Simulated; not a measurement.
**SnS2 (Berndtite-2T): equation of state with LDA**

Crystal: SnS2 (Berndtite-2T).

```
Sn S
1.0
     3.63900    0.00000    0.00000
    -1.81950    3.15147    0.00000
     0.00000    0.00000    5.86800
Sn S
1 2
Direct
  0.00000 0.00000 0.00000
  0.66667 0.33333 0.75000
  0.33333 0.66667 0.25000
```

```
Program             : unnamed code
Task                : equation of state
Functional          : LDA
Potentials or basis : all-electron LAPW, scalar-relativistic
Basis error allowed : 0.002 eV/atom
k mesh              : 8 × 8 × 5
Occupations         : fermi-dirac, width 0.05 eV
Spin                : no spin polarisation
```

```json
{"Equilibrium volume": "22.25 Å³/atom", "Bulk modulus at fixed shape and positions": "85 GPa", "Pressure derivative of the bulk modulus": "4.8"}
```

Energy against volume, from the lowest point:
| volume (Å³/atom) | energy (meV/atom) |
| --- | --- |
| 21.086 | 17.56 |
| 21.535 | 6.10 |
| 21.983 | 0.47 |
| 22.432 | 0.00 |
| 22.880 | 4.12 |
| 23.329 | 12.34 |
| 23.778 | 24.19 |

All runs of the series together: 48 s on 2 threads of Arm Neoverse V1 (shared host).

Caveat: the cell was scaled at fixed shape and fractional positions, which overstates the stiffness of a crystal with free parameters, most of all of layers and chains.
